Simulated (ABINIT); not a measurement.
# Sn2Pt (Fm-3m) in ABINIT: notebook

Runs on Sn2Pt. Level: PBEsol. Tasks: single point.

All numbers are computed with ABINIT 10.8.3 (patched build); they aren't measurements. Logs are shortened: lines on timing, memory, paths and dates and some standing lists are left out, and cuts for length are marked. The log counts tension as positive stress, the text compression.

## (1) The crystal as given

Symmetry: Fm-3m, No. 225, cubic system. Conventional cell: a = 6.425 Å, b = 6.425 Å, c = 6.425 Å, α = 90.00°, β = 90.00°, γ = 90.00°. Pt (site symmetry m-3m) is surrounded by 8 Sn at 2.78 Å. Around Sn (site symmetry -43m) lie 4 Pt at 2.78 Å.

## (2) Single point, PBEsol

File run.abi:

```
pp_dirpath "./"
pseudos "Pt.upf, Sn.upf"

acell 8.5853301607 8.5853301607 8.5853301607
rprim
     0.0000000000     0.7071067812     0.7071067812
     0.7071067812     0.0000000000     0.7071067812
     0.7071067812     0.7071067812     0.0000000000
ntypat 2
znucl 78 50
natom 3
typat 1 2 2
xred
     0.0000000000     0.0000000000     0.0000000000
     0.7500000000     0.7500000000     0.7500000000
     0.2500000000     0.2500000000     0.2500000000

ecut 42.0

kptopt 1
ngkpt 7 7 7
nshiftk 1
shiftk 0.0 0.0 0.0

ixc -116133

nband 28
occopt 3
tsmear 0.00183747

nstep 100
tolvrs 1.0e-10

iomode 3
prtwf 0
prtden 0
prteig 0
prtebands 0
```

Potentials or basis: PseudoDojo NC SR PBEsol v0.4.1 standard.

Command:

```console
$ abinit run.abi > log 2>&1
```

run.abo:

```text
.Version 10.8.3 of ABINIT
 Symmetries : space group Fm -3 m (#225); Bravais cF (face-center cubic)
================================================================================
 Values of the parameters that define the memory need of the present run
     intxc =       0    ionmov =       0      iscf =       7    lmnmax =       8
     lnmax =       8     mgfft =      54  mpssoang =       4    mqgrid =    3001
     natom =       3  nloc_mem =       1    nspden =       1   nspinor =       1
    nsppol =       1      nsym =      48    n1xccc =    2501    ntypat =       2
    occopt =       3   xclevel =       2
       mpw =        5847          nfft =      157464          nkpt =          20
================================================================================
================================================================================

--------------------------------------------------------------------------------
------------- Echo of variables that govern the present computation ------------
--------------------------------------------------------------------------------
 -outvars: echo values of preprocessed input variables --------
            acell      8.5853301607E+00  8.5853301607E+00  8.5853301607E+00 Bohr
              amu      1.95080000E+02  1.18710000E+02
             ecut      4.20000000E+01 Hartree
              ixc     -116133
         kptrlatt        7    0    0      0    7    0      0    0    7
          kptrlen      6.00973111E+01
            natom           3
            nband          28
            ngfft          54      54      54
             nkpt          20
            nstep         100
             nsym          48
           ntypat           2
           occopt           3
           prtden           0
        prtebands           0
           prteig           0
            prtwf           0
            rprim      0.0000000000E+00  7.0710678120E-01  7.0710678120E-01
                       7.0710678120E-01  0.0000000000E+00  7.0710678120E-01
                       7.0710678120E-01  7.0710678120E-01  0.0000000000E+00
          spgroup         225
           tolvrs      1.00000000E-10
           tsmear      1.83747000E-03 Hartree
            typat      1  2  2
           xangst      0.0000000000E+00  0.0000000000E+00  0.0000000000E+00
                       4.8187499968E+00  4.8187499968E+00  4.8187499968E+00
                       1.6062499989E+00  1.6062499989E+00  1.6062499989E+00
            xcart      0.0000000000E+00  0.0000000000E+00  0.0000000000E+00
                       9.1061177632E+00  9.1061177632E+00  9.1061177632E+00
                       3.0353725877E+00  3.0353725877E+00  3.0353725877E+00
             xred      0.0000000000E+00  0.0000000000E+00  0.0000000000E+00
                       7.5000000000E-01  7.5000000000E-01  7.5000000000E-01
                       2.5000000000E-01  2.5000000000E-01  2.5000000000E-01
            znucl       78.00000   50.00000

================================================================================
[... 112 lines left out ...]
    3       0.000000000000     -0.000000000000     -0.000000000000

 cartesian coordinates (angstrom) at end:
    1      0.00000000000000     0.00000000000000     0.00000000000000
    2      4.81874999681947     4.81874999681947     4.81874999681947
    3      1.60624999893982     1.60624999893982     1.60624999893982

 cartesian forces (hartree/bohr) at end:
    1     -0.00000000000000    -0.00000000000000     0.00000000000000
    2     -0.00000000000000     0.00000000000000     0.00000000000000
    3      0.00000000000000    -0.00000000000000    -0.00000000000000
 frms,max,avg= 1.6929992E-30 3.2341782E-30   0.000E+00  0.000E+00  0.000E+00 h/b

 cartesian forces (eV/Angstrom) at end:
    1     -0.00000000000000    -0.00000000000000     0.00000000000000
    2     -0.00000000000000     0.00000000000000     0.00000000000000
    3      0.00000000000000    -0.00000000000000    -0.00000000000000
 frms,max,avg= 8.7057517E-29 1.6630813E-28   0.000E+00  0.000E+00  0.000E+00 e/A
 length scales=  8.585330160700  8.585330160700  8.585330160700 bohr
              =  4.543161066038  4.543161066038  4.543161066038 angstroms
 Fermi (or HOMO) energy (hartree) =   0.34070   Average Vxc (hartree)=  -0.43077
 Eigenvalues (hartree) for nkpt=  20  k points:
 kpt#   1, nband= 28, wtk=  0.00292, kpt=  0.0000  0.0000  0.0000 (reduced coord)
  -3.30410   -1.61828   -1.61828   -1.61828   -0.46632   -0.46632   -0.46252   -0.46252
  -0.46252   -0.45720   -0.45720   -0.45720   -0.45287   -0.45287   -0.09752    0.14263
   0.14263    0.14263    0.20494    0.20494    0.23081    0.42759    0.42759    0.42759
   0.43892    0.43892    0.43892    0.48467
      occupation numbers for kpt#   1
   2.00000    2.00000    2.00000    2.00000    2.00000    2.00000    2.00000    2.00000
   2.00000    2.00000    2.00000    2.00000    2.00000    2.00000    2.00000    2.00000
   2.00000    2.00000    2.00000    2.00000    2.00000    0.00000    0.00000    0.00000
   0.00000    0.00000    0.00000    0.00000
 prteigrs : prtvol=0 or 1, do not print more k-points.

--- !EnergyTerms
iteration_state     : {dtset: 1, }
comment             : Components of total free energy in Hartree
kinetic             :  1.31323833193300E+02
hartree             :  6.35330352907536E+01
xc                  : -6.73774419172371E+01
Ewald energy        : -1.86068096383355E+02
psp_core            :  9.39935164512732E+00
local_psp           : -2.02142777326874E+02
non_local_psp       : -3.65348330398652E+01
internal            : -2.87866928538150E+02
'-kT*entropy'       : -3.39762827745594E-04
total_energy        : -2.87867268300978E+02
total_energy_eV     : -7.83326742531335E+03
band_energy         : -2.25385769245086E+01
...

 Cartesian components of stress tensor (hartree/bohr^3)
  sigma(1 1)= -6.81529651E-05  sigma(3 2)=  0.00000000E+00
  sigma(2 2)= -6.81529651E-05  sigma(3 1)=  0.00000000E+00
  sigma(3 3)= -6.81529651E-05  sigma(2 1)=  0.00000000E+00

-Cartesian components of stress tensor (GPa)         [Pressure=  2.0051E+00 GPa]
- sigma(1 1)= -2.00512946E+00  sigma(3 2)=  0.00000000E+00
- sigma(2 2)= -2.00512946E+00  sigma(3 1)=  0.00000000E+00
- sigma(3 3)= -2.00512946E+00  sigma(2 1)=  0.00000000E+00

== END DATASET(S) ==============================================================
================================================================================

 -outvars: echo values of variables after computation  --------
            acell      8.5853301607E+00  8.5853301607E+00  8.5853301607E+00 Bohr
           etotal     -2.8786726830E+02
            fcart     -5.7753181303E-32 -5.7753181303E-32  1.7325954391E-31
                      -3.1764249717E-30  9.8180408216E-31  1.2128168074E-30
                       3.2341781530E-30 -9.2405090085E-31 -1.3860763513E-30
            rprim      0.0000000000E+00  7.0710678120E-01  7.0710678120E-01
                       7.0710678120E-01  0.0000000000E+00  7.0710678120E-01
                       7.0710678120E-01  7.0710678120E-01  0.0000000000E+00
           strten     -6.8152965053E-05 -6.8152965053E-05 -6.8152965053E-05
                       0.0000000000E+00  0.0000000000E+00  0.0000000000E+00
           xangst      0.0000000000E+00  0.0000000000E+00  0.0000000000E+00
                       4.8187499968E+00  4.8187499968E+00  4.8187499968E+00
                       1.6062499989E+00  1.6062499989E+00  1.6062499989E+00
             xred      0.0000000000E+00  0.0000000000E+00  0.0000000000E+00
                       7.5000000000E-01  7.5000000000E-01  7.5000000000E-01
                       2.5000000000E-01  2.5000000000E-01  2.5000000000E-01
 Calculation completed.
```

Run time: 5 min. Hardware: 1 thread of AMD EPYC, shared host; peak memory 0.15 GiB.

Results:

```yaml
Free_energy: -7833.2674 eV
Pressure: 2.0 GPa
Band_gap_on_the_k_mesh: none (metal or under the smearing width)
Valence_electrons_inside_the_program's_atomic_spheres: Pt 14.55; Sn 10.53
```

Levels at points of the mesh, in eV from the Fermi level:
```tsv
k point	band 19	band 20	band 21	band 22	band 23	band 24	band 25	band 26	band 27	band 28
(0.00, 0.00, 0.00)	-3.69	-3.69	-2.99	2.36	2.36	2.36	2.67	2.67	2.67	3.92
```

Spin-orbit coupling is left out, which matters for the levels of Pt.

## (3) Single point, PBEsol

run.abi, as its differences from that of step 2:

```diff
@@ -17,3 +17,3 @@
 
-ecut 42.0
+ecut 51.0
 
@@ -26,3 +26,3 @@
 
-nband 28
+nband 38
 occopt 3
```

Potentials or basis: PseudoDojo NC SR PBEsol v0.4 stringent.

Command:

```console
$ abinit run.abi > log 2>&1
```

Wall time 9.2 min (1 thread of AMD EPYC, shared host); peak memory 0.21 GiB.

Results (log left out):

```
Free energy                                           : -15604.7659 eV
Pressure                                              : 1.8 GPa
Band gap on the k mesh                                : none (metal or under the smearing width)
Valence electrons inside the program's atomic spheres : Pt 14.53; Sn 18.51
```

Levels at points of the mesh, in eV from the Fermi level:
```tsv
k point	band 27	band 28	band 29	band 30	band 31	band 32	band 33	band 34	band 35	band 36
(0.00, 0.00, 0.00)	-3.70	-3.70	-2.98	2.36	2.36	2.36	2.67	2.67	2.67	3.92
```

## (4) Single point, PBEsol

run.abi, as its differences from that of step 3:

```diff
@@ -1,3 +1,3 @@
 pp_dirpath "./"
-pseudos "Pt.upf, Sn.upf"
+pseudos "Pt.GGA_PBE-JTH.xml, Sn.GGA_PBE-JTH.xml"
 
@@ -17,3 +17,5 @@
 
-ecut 51.0
+ecut 22.0
+pawecutdg 44.0
+pawxcdev 0
 
@@ -26,3 +28,3 @@
 
-nband 38
+nband 23
 occopt 3
@@ -31,3 +33,3 @@
 nstep 100
-tolvrs 1.0e-10
+tolvrs 1.0e-9
```

Potentials or basis: JTH PAW PBE v2.0.

Command:

```console
$ abinit run.abi > log 2>&1
```

run.abo:

```text
.Version 10.8.3 of ABINIT
 Symmetries : space group Fm -3 m (#225); Bravais cF (face-center cubic)
================================================================================
 Values of the parameters that define the memory need of the present run
     intxc =       0    ionmov =       0      iscf =      17    lmnmax =      18
     lnmax =       6     mgfft =      40  mpssoang =       3    mqgrid =    3001
     natom =       3  nloc_mem =       2    nspden =       1   nspinor =       1
    nsppol =       1      nsym =      48    n1xccc =       1    ntypat =       2
    occopt =       3   xclevel =       2
       mpw =        2218          nfft =       64000          nkpt =          20
 PAW method is used; the additional fine FFT grid is defined by:
   mgfftf=        54    nfftf =    157464
================================================================================
================================================================================

--------------------------------------------------------------------------------
------------- Echo of variables that govern the present computation ------------
--------------------------------------------------------------------------------
 -outvars: echo values of preprocessed input variables --------
            acell      8.5853301607E+00  8.5853301607E+00  8.5853301607E+00 Bohr
              amu      1.95080000E+02  1.18710000E+02
             ecut      2.20000000E+01 Hartree
              ixc     -116133
         kptrlatt        7    0    0      0    7    0      0    0    7
          kptrlen      6.00973111E+01
            natom           3
            nband          23
            ngfft          40      40      40
          ngfftdg          54      54      54
             nkpt          20
            nstep         100
             nsym          48
           ntypat           2
           occopt           3
        pawecutdg      4.40000000E+01 Hartree
         pawxcdev           0
           prtden           0
        prtebands           0
           prteig           0
            prtwf           0
            rprim      0.0000000000E+00  7.0710678120E-01  7.0710678120E-01
                       7.0710678120E-01  0.0000000000E+00  7.0710678120E-01
                       7.0710678120E-01  7.0710678120E-01  0.0000000000E+00
          spgroup         225
           tolvrs      1.00000000E-09
           tsmear      1.83747000E-03 Hartree
            typat      1  2  2
           useylm           1
           xangst      0.0000000000E+00  0.0000000000E+00  0.0000000000E+00
                       4.8187499968E+00  4.8187499968E+00  4.8187499968E+00
                       1.6062499989E+00  1.6062499989E+00  1.6062499989E+00
            xcart      0.0000000000E+00  0.0000000000E+00  0.0000000000E+00
                       9.1061177632E+00  9.1061177632E+00  9.1061177632E+00
                       3.0353725877E+00  3.0353725877E+00  3.0353725877E+00
             xred      0.0000000000E+00  0.0000000000E+00  0.0000000000E+00
                       7.5000000000E-01  7.5000000000E-01  7.5000000000E-01
                       2.5000000000E-01  2.5000000000E-01  2.5000000000E-01
            znucl       78.00000   50.00000

================================================================================

 chkinp: Checking input parameters for consistency.

================================================================================
== DATASET  1 ==================================================================

--- !DatasetInfo
iteration_state: {dtset: 1, }
dimensions: {natom: 3, nkpt: 20, mband: 23, nsppol: 1, nspinor: 1, nspden: 1, mpw: 2218, }
cutoff_energies: {ecut:  22.0, pawecutdg:  44.0, }
electrons: {nelect:   3.80000000E+01, charge:   0.00000000E+00, occopt:   3.00000000E+00, tsmear:   1.83747000E-03, }
meta: {optdriver: 0, ionmov: 0, optcell: 0, iscf: 17, paral_kgb: 0, }
...

 Real(R)+Recip(G) space primitive vectors, cartesian coordinates (Bohr,Bohr^-1):
[... 120 lines left out ...]

 Mean square residual over all n,k,spin=   17.201E-08; max=  63.419E-06
 reduced coordinates (array xred) for    3 atoms
       0.000000000000      0.000000000000      0.000000000000
       0.750000000000      0.750000000000      0.750000000000
       0.250000000000      0.250000000000      0.250000000000
 rms dE/dt=  6.5779E-30; max dE/dt=  8.4145E-30; dE/dt below (all hartree)
    1       0.000000000000      0.000000000000      0.000000000000
    2       0.000000000000      0.000000000000      0.000000000000
    3       0.000000000000     -0.000000000000     -0.000000000000

 cartesian coordinates (angstrom) at end:
    1      0.00000000000000     0.00000000000000     0.00000000000000
    2      4.81874999681947     4.81874999681947     4.81874999681947
    3      1.60624999893982     1.60624999893982     1.60624999893982

 cartesian forces (hartree/bohr) at end:
    1     -0.00000000000000     0.00000000000000    -0.00000000000000
    2     -0.00000000000000     0.00000000000000     0.00000000000000
    3      0.00000000000000    -0.00000000000000     0.00000000000000
 frms,max,avg= 8.3825051E-31 1.7325954E-30   0.000E+00  0.000E+00  0.000E+00 h/b

 cartesian forces (eV/Angstrom) at end:
    1     -0.00000000000000     0.00000000000000    -0.00000000000000
    2     -0.00000000000000     0.00000000000000     0.00000000000000
    3      0.00000000000000    -0.00000000000000     0.00000000000000
 frms,max,avg= 4.3104574E-29 8.9093640E-29   0.000E+00  0.000E+00  0.000E+00 e/A
 length scales=  8.585330160700  8.585330160700  8.585330160700 bohr
              =  4.543161066038  4.543161066038  4.543161066038 angstroms
 Fermi (or HOMO) energy (hartree) =   0.28621   Average Vxc (hartree)=  -0.40160
 Eigenvalues (hartree) for nkpt=  20  k points:
 kpt#   1, nband= 23, wtk=  0.00292, kpt=  0.0000  0.0000  0.0000 (reduced coord)
  -0.51896   -0.51896   -0.51518   -0.51518   -0.51518   -0.50978   -0.50978   -0.50978
  -0.50544   -0.50544   -0.15212    0.08787    0.08787    0.08787    0.15007    0.15007
   0.17705    0.37207    0.37207    0.37207    0.38425    0.38425    0.38425
      occupation numbers for kpt#   1
   2.00000    2.00000    2.00000    2.00000    2.00000    2.00000    2.00000    2.00000
   2.00000    2.00000    2.00000    2.00000    2.00000    2.00000    2.00000    2.00000
   2.00000    0.00000    0.00000    0.00000    0.00000    0.00000    0.00000
 prteigrs : prtvol=0 or 1, do not print more k-points.

--- !EnergyTerms
iteration_state     : {dtset: 1, }
comment             : Components of total free energy in Hartree
kinetic             :  3.12064405326448E+01
hartree             :  5.17363106817966E+01
xc                  : -1.64949832554346E+01
Ewald energy        : -1.28979700350231E+02
psp_core            :  7.07712176026127E+00
local_psp           : -1.45118117328490E+02
PAW spherical_terms :  3.40248803403592E+01
internal            : -1.66548047619094E+02
'-kT*entropy'       : -3.37113299518974E-04
total_energy        : -1.66548384732393E+02
total_energy_eV     : -4.53201242559740E+03
...

--- !EnergyTermsDC
iteration_state     : {dtset: 1, }
comment             : '"Double-counting" decomposition of free energy'
band_energy         : -8.25913416285541E+00
Ewald energy        : -1.28979700350231E+02
psp_core            :  7.07712176026127E+00
xc_dc               : -5.57503240359039E+01
PAW spherical_terms :  1.93639833705515E+01
internal            : -1.66548053418177E+02
'-kT*entropy'       : -3.37113299518974E-04
total_energy_dc     : -1.66548390531477E+02
total_energy_dc_eV  : -4.53201258339850E+03
...

--- !EnergyTermsWithPAWCore
iteration_state     : {dtset: 1, }
comment             : 'Components of total free energy, including PAW core contributions'
Total energy        : -3.07579528732659E+04
Total energy DC     : -3.07579528790650E+04
Total energy (eV)   : -8.36966535770119E+05
Total energy DC (eV): -8.36966535927920E+05
...

 Cartesian components of stress tensor (hartree/bohr^3)
  sigma(1 1)= -5.66876189E-05  sigma(3 2)=  0.00000000E+00
  sigma(2 2)= -5.66876189E-05  sigma(3 1)=  0.00000000E+00
  sigma(3 3)= -5.66876189E-05  sigma(2 1)=  0.00000000E+00

-Cartesian components of stress tensor (GPa)         [Pressure=  1.6678E+00 GPa]
- sigma(1 1)= -1.66780733E+00  sigma(3 2)=  0.00000000E+00
- sigma(2 2)= -1.66780733E+00  sigma(3 1)=  0.00000000E+00
- sigma(3 3)= -1.66780733E+00  sigma(2 1)=  0.00000000E+00

== END DATASET(S) ==============================================================
================================================================================

 -outvars: echo values of variables after computation  --------
            acell      8.5853301607E+00  8.5853301607E+00  8.5853301607E+00 Bohr
           etotal     -1.6654839053E+02
            fcart     -6.9303817564E-31  6.9303817564E-31 -2.3101272521E-31
                      -1.0395572635E-30  3.4651908782E-31  1.1550636261E-31
                       1.7325954391E-30 -1.0395572635E-30  1.1550636261E-31
            rprim      0.0000000000E+00  7.0710678120E-01  7.0710678120E-01
                       7.0710678120E-01  0.0000000000E+00  7.0710678120E-01
                       7.0710678120E-01  7.0710678120E-01  0.0000000000E+00
           strten     -5.6687618877E-05 -5.6687618877E-05 -5.6687618877E-05
                       0.0000000000E+00  0.0000000000E+00  0.0000000000E+00
           xangst      0.0000000000E+00  0.0000000000E+00  0.0000000000E+00
                       4.8187499968E+00  4.8187499968E+00  4.8187499968E+00
                       1.6062499989E+00  1.6062499989E+00  1.6062499989E+00
             xred      0.0000000000E+00  0.0000000000E+00  0.0000000000E+00
                       7.5000000000E-01  7.5000000000E-01  7.5000000000E-01
                       2.5000000000E-01  2.5000000000E-01  2.5000000000E-01
 Calculation completed.
```

Run time: 3 min. Hardware: 1 thread of AMD EPYC, shared host; peak memory 0.16 GiB.

Results:

- Free energy: -4532.0126 eV
- Pressure: 1.7 GPa
- Band gap on the k mesh: none (metal or under the smearing width)
- Valence electrons inside the program's atomic spheres: Pt 8.70; Sn 11.98

Levels at points of the mesh, in eV from the Fermi level:
```
           k point  band 17  band 18  band 19  band 20  band 21  band 22
(0.00, 0.00, 0.00)    -2.97     2.34     2.34     2.34     2.67     2.67
```

Caveat: the PAW data sets were made with another functional, which shifts forces and pressure a little.

## (5) Overview

| potentials or basis | cutoff (eV) | fine-grid cutoff | gap on the mesh (eV) | pressure (GPa) |
| --- | --- | --- | --- | --- |
| PseudoDojo NC SR PBEsol v0.4.1 standard | 1143 | - | none | 2.0 |
| PseudoDojo NC SR PBEsol v0.4 stringent | 1388 | - | none | 1.8 |
| JTH PAW PBE v2.0 | 599 | 1197.3 eV | none | 1.7 |

Alike in all rows: task single point; level PBEsol; no spin polarisation; cell as given; k mesh 7 × 7 × 7; smearing fermi-dirac 0.05 eV.

Caveats: the PAW data sets were made with another functional, which shifts forces and pressure a little (some runs).

Absolute energies hang on the potentials; compare differences alone.
